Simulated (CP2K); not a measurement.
# Sn2Ir (Fm-3m) in CP2K: a series of runs

The runs below take Sn2Ir through band structure, single point, equation of state, with r2SCAN, LDA.

Everything below comes from runs of CP2K 2026.2. Logs are shortened: lines on timing, memory, paths and dates and some standing lists are left out, and cuts for length are marked.

## 1. Starting point

Symmetry: Fm-3m, No. 225, cubic system. The conventional cell has a = 6.338 Å, b = 6.338 Å, c = 6.338 Å, α = 90.00°, β = 90.00°, γ = 90.00°. Around Ir (site symmetry m-3m) lie 8 Sn at 2.74 Å. Around Sn (site symmetry -43m) lie 4 Ir at 2.74 Å.

## 2. Band structure, r2SCAN

sn2ir_bands.inp reads:

```
&GLOBAL
  PROJECT sn2ir_bands
  RUN_TYPE ENERGY_FORCE
  PRINT_LEVEL LOW
&END GLOBAL
&FORCE_EVAL
  METHOD QS
  STRESS_TENSOR ANALYTICAL
  &DFT
    BASIS_SET_FILE_NAME BASIS_MOLOPT_UZH
    POTENTIAL_FILE_NAME POTENTIAL_UZH
    &MGRID
      CUTOFF 675
      REL_CUTOFF 60
      NGRIDS 4
    &END MGRID
    &QS
      METHOD GPW
      EPS_DEFAULT 1.0E-9
    &END QS
    &KPOINTS
      SCHEME MONKHORST-PACK 7 7 7
      GAMMA_CENTERED T
      SYMMETRY T
      SYMMETRY_BACKEND SPGLIB
    &END KPOINTS
    &SCF
      SCF_GUESS ATOMIC
      EPS_SCF 1.0E-6
      MAX_SCF 100
      ADDED_MOS 15
      CHOLESKY OFF
      EPS_EIGVAL 1.0E-7
      &DIAGONALIZATION ON
        ALGORITHM STANDARD
      &END DIAGONALIZATION
      &MIXING ON
        METHOD BROYDEN_MIXING
        ALPHA 0.4
        BETA 1.5
        NBUFFER 8
      &END MIXING
      &SMEAR ON
        METHOD FERMI_DIRAC
        ELECTRONIC_TEMPERATURE 580.23
      &END SMEAR
    &END SCF
    &XC
      &XC_FUNCTIONAL
        &MGGA_X_R2SCAN
        &END MGGA_X_R2SCAN
        &MGGA_C_R2SCAN
        &END MGGA_C_R2SCAN
      &END XC_FUNCTIONAL
    &END XC
    &PRINT
      &KPOINTS ON
      &END KPOINTS
      &MULLIKEN ON
      &END MULLIKEN
      &MO ON
        ENERGIES T
        OCCUPATION_NUMBERS T
        &EACH
          QS_SCF 0
        &END EACH
        ADD_LAST NUMERIC
      &END MO
      &LOWDIN ON
      &END LOWDIN
      &HIRSHFELD ON
        SHAPE_FUNCTION DENSITY
      &END HIRSHFELD
      &BAND_STRUCTURE
        FILE_NAME bands.bs
        ADDED_MOS 6
        &KPOINT_SET
          UNITS B_VECTOR
          NPOINTS 10
          SPECIAL_POINT GAMMA 0.00000000 0.00000000 0.00000000
          SPECIAL_POINT X 0.50000000 0.00000000 0.50000000
          SPECIAL_POINT W 0.50000000 0.25000000 0.75000000
          SPECIAL_POINT K 0.37500000 0.37500000 0.75000000
          SPECIAL_POINT GAMMA 0.00000000 0.00000000 0.00000000
          SPECIAL_POINT L 0.50000000 0.50000000 0.50000000
          SPECIAL_POINT U 0.62500000 0.25000000 0.62500000
          SPECIAL_POINT W 0.50000000 0.25000000 0.75000000
          SPECIAL_POINT L 0.50000000 0.50000000 0.50000000
          SPECIAL_POINT K 0.37500000 0.37500000 0.75000000
        &END KPOINT_SET
        &KPOINT_SET
          UNITS B_VECTOR
          NPOINTS 10
          SPECIAL_POINT U 0.62500000 0.25000000 0.62500000
          SPECIAL_POINT X 0.50000000 0.00000000 0.50000000
        &END KPOINT_SET
      &END BAND_STRUCTURE
    &END PRINT
  &END DFT
  &SUBSYS
    &CELL
      A 4.4816427792 0.0000000000 0.0000000000
      B 2.2408213896 3.8812164974 0.0000000000
      C 2.2408213896 1.2937388325 3.6592460061
      PERIODIC XYZ
    &END CELL
    &COORD
      SCALED
      Ir  0.0000000000 0.0000000000 0.0000000000
      Sn  0.7500000000 0.7500000000 0.7500000000
      Sn  0.2500000000 0.2500000000 0.2500000000
    &END COORD
    &KIND Ir
      BASIS_SET TZVP-MOLOPT-SCAN-GTH-q17
      POTENTIAL GTH-SCAN-q17
    &END KIND
    &KIND Sn
      BASIS_SET TZVP-MOLOPT-SCAN-GTH-q4
      POTENTIAL GTH-SCAN-q4
    &END KIND
    &PRINT
      &ATOMIC_COORDINATES ON
      &END ATOMIC_COORDINATES
      &CELL ON
      &END CELL
    &END PRINT
  &END SUBSYS
  &PRINT
    &FORCES ON
    &END FORCES
    &STRESS_TENSOR ON
    &END STRESS_TENSOR
  &END PRINT
&END FORCE_EVAL
```

Potentials or basis: POTENTIAL_UZH Ir GTH-SCAN-q17, Sn GTH-SCAN-q4; TZVP-MOLOPT-SCAN-GTH basis.

The run is started by

```
> OMP_NUM_THREADS=1 cp2k.psmp -i sn2ir_bands.inp -o sn2ir_bands.out
```

sn2ir_bands.out:

```text

 CP2K| version string:                                       CP2K version 2026.2
 CP2K| Input file name                                           sn2ir_bands.inp

 GLOBAL| Force Environment number                                              1
 GLOBAL| Basis set file name                                    BASIS_MOLOPT_UZH
 GLOBAL| Potential file name                                       POTENTIAL_UZH
 GLOBAL| MM Potential file name                                     MM_POTENTIAL
 GLOBAL| Coordinate file name                                      __STD_INPUT__
 GLOBAL| Method name                                                        CP2K
 GLOBAL| Project name                                                sn2ir_bands
 GLOBAL| Run type                                                   ENERGY_FORCE
 GLOBAL| FFT library                                                       FFTW3
 GLOBAL| Diagonalization library                                       ScaLAPACK
 GLOBAL| Cholesky decomposition library                                ScaLAPACK
 GLOBAL| DGEMM library                                                      BLAS
 GLOBAL| Direct generalized diagonalization requested                          F
 GLOBAL| Matrix multiplication library                                 ScaLAPACK
 GLOBAL| Global print level                                                  LOW
 GLOBAL| Total number of message passing processes                             1
 GLOBAL| Number of threads for this process                                    1
 GLOBAL| CPU model name                                                  UNKNOWN

 CELL| Volume [angstrom^3]:                                            63.649752
 CELL| Vector a [angstrom]:       4.482     0.000     0.000   |a| =     4.481643
 CELL| Vector b [angstrom]:       2.241     3.881     0.000   |b| =     4.481643
 CELL| Vector c [angstrom]:       2.241     1.294     3.659   |c| =     4.481643
 CELL| Angle (b,c), alpha [degree]:                                    60.000000
 CELL| Angle (a,c), beta  [degree]:                                    60.000000
 CELL| Angle (a,b), gamma [degree]:                                    60.000000
 CELL| Numerically orthorhombic:                                              NO
 CELL| Periodicity                                                           XYZ

 CELL_REF| Volume [angstrom^3]:                                        63.649752
 CELL_REF| Vector a [angstrom     4.482     0.000     0.000   |a| =     4.481643
 CELL_REF| Vector b [angstrom     2.241     3.881     0.000   |b| =     4.481643
 CELL_REF| Vector c [angstrom     2.241     1.294     3.659   |c| =     4.481643
 CELL_REF| Angle (b,c), alpha [degree]:                                60.000000
 CELL_REF| Angle (a,c), beta  [degree]:                                60.000000
 CELL_REF| Angle (a,b), gamma [degree]:                                60.000000
 CELL_REF| Numerically orthorhombic:                                          NO
 CELL_REF| Periodicity                                                       XYZ
[... 9 lines left out ...]
 TOTAL NUMBERS AND MAXIMUM NUMBERS

  Total number of            - Atomic kinds:                                   2
                             - Atoms:                                          3
                             - Shell sets:                                     3
                             - Shells:                                        25
                             - Primitive Cartesian functions:                 14
                             - Cartesian basis functions:                     77
                             - Spherical basis functions:                     69

  Maximum angular momentum of- Orbital basis functions:                        3
                             - Local part of the GTH pseudopotential:          2
                             - Non-local part of the GTH pseudopotential:      4

 MODULE QUICKSTEP: ATOMIC COORDINATES IN ANGSTROM

[... 31 lines left out ...]
 MO|     28               1.172513              31.905709               0.000000
 MO| Sum:                                                              22.000000
 MO| E(Fermi):            0.292652 a.u.          7.963459 eV

 [... the levels of further k-points ...]

 !-----------------------------------------------------------------------------!
                     Mulliken Population Analysis

 #  Atom  Element  Kind  Atomic population                           Net charge
       1     Ir       1         16.812978                              0.187022
       2     Sn       2          4.093511                             -0.093511
       3     Sn       2          4.093511                             -0.093511
 # Total charge                             25.000000                 -0.000000

 !-----------------------------------------------------------------------------!

 !-----------------------------------------------------------------------------!
                           Hirshfeld Charges

  #Atom  Element  Kind  Ref Charge     Population                    Net charge
      1       Ir     1      17.000         17.304                        -0.304
      2       Sn     2       4.000          3.848                         0.152
      3       Sn     2       4.000          3.848                         0.152

  Total Charge                                                           -0.000
 !-----------------------------------------------------------------------------!

 LOWDIN POPULATION ANALYSIS

 #  Atom  Element  Kind  Atomic population                           Net charge
       1     Ir       1         17.564180                             -0.564180
       2     Sn       2          3.717910                              0.282090
       3     Sn       2          3.717910                              0.282090
 # Total charge                             25.000000                 -0.000000

 KPOINTS| Band Structure Calculation
 KPOINTS| Number of k-point sets                                               2
 KPOINTS| Number of added MOs/bands                                            6
 KPOINTS| Number of k-points in set    1                                      91
 KPOINTS| In units of b-vector [2pi/Bohr]
 KPOINTS| Special point     1       GAMMA     0.000000     0.000000     0.000000
 KPOINTS| Special point     2           X     0.500000     0.000000     0.500000
 KPOINTS| Special point     3           W     0.500000     0.250000     0.750000
 KPOINTS| Special point     4           K     0.375000     0.375000     0.750000
 KPOINTS| Special point     5       GAMMA     0.000000     0.000000     0.000000
 KPOINTS| Special point     6           L     0.500000     0.500000     0.500000
 KPOINTS| Special point     7           U     0.625000     0.250000     0.625000
 KPOINTS| Special point     8           W     0.500000     0.250000     0.750000
 KPOINTS| Special point     9           L     0.500000     0.500000     0.500000
 KPOINTS| Special point    10           K     0.375000     0.375000     0.750000
 KPOINTS| Number of k-points in set    2                                      11
 KPOINTS| In units of b-vector [2pi/Bohr]
 KPOINTS| Special point     1           U     0.625000     0.250000     0.625000
 KPOINTS| Special point     2           X     0.500000     0.000000     0.500000

 ENERGY| Total FORCE_EVAL ( QS ) energy [hartree]           -112.034491005997481

 FORCES| Atomic forces [hartree/bohr]
 FORCES|   Atom     x               y               z               |f|
 FORCES|      1  3.87887143E-14 -1.11029888E-14  7.67459788E-16   4.03538067E-14
 FORCES|      2 -6.00870968E-11 -1.14151953E-10 -3.09984993E-10   3.35755601E-10
 FORCES|      3  6.00878990E-11  1.14165157E-10  3.10022441E-10   3.35794808E-10
 FORCES| Sum     3.95909280E-14  2.10138390E-15  3.82153701E-14
 FORCES| Total atomic force                                       5.50660686E-14

 STRESS| Analytical stress tensor [bar]
 STRESS|                        x                   y                   z
 STRESS|      x       -7.33537176787E+04  -4.23603751164E-02   1.63685805386E-02
 STRESS|      y       -4.23603751164E-02  -7.33517370813E+04   1.49765353466E+00
 STRESS|      z        1.63685805386E-02   1.49765353466E+00  -7.33527485922E+04
 STRESS| 1/3 Trace                                            -7.33527344507E+04
 STRESS| Determinant                                          -3.94683457644E+14

 STRESS| Eigenvectors and eigenvalues of the analytical stress tensor [bar]
 STRESS|                        1                   2                   3
 STRESS| Eigenvalues  -7.33538358234E+04  -7.33537056394E+04  -7.33506618894E+04
 STRESS|      x          -0.306639186293      0.951791030518     -0.008139020502
 STRESS|      y          -0.556976637703     -0.172494352612      0.812417825611
 STRESS|      z           0.771848064377      0.253652385249      0.583018895899
```

It took 80 s on 1 thread of Arm Neoverse V1, shared host; peak memory 0.46 GiB.

Results:

- Free energy: -3048.6135 eV
- Pressure: -7.3 GPa
- Band gap on the k mesh: none (metal or under the smearing width)
- Mulliken charges: Ir +0.19; Sn -0.09 e
- Hirshfeld charges: Ir -0.30; Sn +0.15 e

Levels at the corners of the path, in eV from the Fermi level:
| point | band 11 | band 12 | band 13 | band 14 | band 15 | band 16 |
| --- | --- | --- | --- | --- | --- | --- |
| Γ | -1.89 | 3.79 | 3.79 | 3.79 | 4.34 | 4.34 |
| X | -2.52 | -2.45 | -1.77 | 1.72 | 3.73 | 8.80 |
| W | -2.51 | -1.94 | -0.67 | 3.65 | 3.65 | 5.82 |
| K | -2.19 | -1.50 | -1.05 | 2.24 | 5.14 | 6.00 |
| Γ | -1.89 | 3.79 | 3.79 | 3.79 | 4.34 | 4.34 |
| L | -2.06 | -0.19 | -0.19 | 1.74 | 3.10 | 4.38 |
| U | -2.19 | -1.50 | -1.05 | 2.24 | 5.14 | 6.00 |
| W | -2.51 | -1.94 | -0.67 | 3.65 | 3.65 | 5.82 |
| L | -2.06 | -0.19 | -0.19 | 1.74 | 3.10 | 4.38 |
| K | -2.19 | -1.50 | -1.05 | 2.24 | 5.14 | 6.00 |
| U | -2.19 | -1.50 | -1.05 | 2.24 | 5.14 | 6.00 |
| X | -2.52 | -2.45 | -1.77 | 1.72 | 3.73 | 8.80 |

Caveat: Mulliken charges move with the basis; spin-orbit coupling is left out, which moves the levels of the heavy elements; the basis of atomic orbitals isn't converged, which shifts pressures, moduli and gaps.

[end of part 1 of 2]
